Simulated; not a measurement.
A run of the program is set up as follows.

File input.yaml:

```yaml
crystal:
  lattice:
    - [2.83, 0.0, 0.0]
    - [0.0, 2.83, 0.0]
    - [0.0, 0.0, 3.66]
  atoms:
    - { symbol: Pt, position: [0.5, 0.5, 0.5] }
    - { symbol: Mn, position: [0.0, 0.0, 0.0], spin: 4.0 }
kpoints:
  mp_grid: { grid: [9, 9, 7] }
scf:
  occupations: { method: fermi_dirac, width: 0.05 }
hamiltonian:
  xc: pbe
  dispersion: d3bj
  pseudopotentials: { kind: all_electron, lapw: { basis_error: 0.001 } }
magnetization:
  spin_polarized: true
output:
  forces: true
  stress: true
relax:
  f_tol: 0.02
  max_steps: 60
  cell: {}
```

Potentials or basis: all-electron LAPW, scalar-relativistic.

Launch:

```sh
$ dft run input.yaml --threads 2 --pin off --max-ram 6144MiB --backend cpu --events-out ev --progress --plain --runs-dir out
```

(1) What does it give for the net moment?

(2) What does it give for the relaxed cell?

## Answers

(1) 4.41 μB per cell.

(2) a = 2.924 Å, b = 2.924 Å, c = 3.433 Å, α = 90.00°, β = 90.00°, γ = 90.00°.

A run of the PBE+D3(BJ) cell relaxation behind this (2 atoms in its input) took 95 s on 2 threads of Arm Neoverse V2, with a peak memory of 0.62 GiB. The host was shared with other jobs. The program was a development build.
